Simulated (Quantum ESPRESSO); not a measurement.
ScS: zone-centre phonons under several settings

```
Sc S
1.0
     0.00000    2.58300    2.58300
     2.58300    0.00000    2.58300
     2.58300    2.58300    0.00000
Sc S
1 1
Direct
  0.50000 0.50000 0.50000
  0.00000 0.00000 0.00000
```

All runs used Quantum ESPRESSO 7.5; k mesh 9 × 9 × 9; relaxed cell; no spin polarisation.

| level | potentials | cutoff (eV) | occupations | volume (Å³/atom) | lowest optical mode without the field (cm⁻¹) |
| --- | --- | --- | --- | --- | --- |
| PBEsol | GBRV 1.5 PBEsol | 612 | cold, width 0.2 eV | ? | ? |
| PBE | JTH 2.0 PBE | 490 | gaussian, width 0.272 eV | 17.75 | 303 |
| LDA | JTH 2.0 LDA | 490 | cold, width 0.2 eV | 16.56 | 341 |

Problem. What stands in the row left open?

Solution. Volume 17.02 Å³/atom; lowest optical mode without the field 327 cm⁻¹.

Caveats: the cutoff is low for these files, which shifts pressure and relaxed volume (some runs).

Wall time of the runs: LDA phonon run, 2.3 min; PBEsol phonon run, 3.4 min; PBE phonon run, 3.7 min. They ran on one thread of Arm Neoverse V2. Each time covers all that its run computed. The hosts were shared with other jobs, which can slow a run.
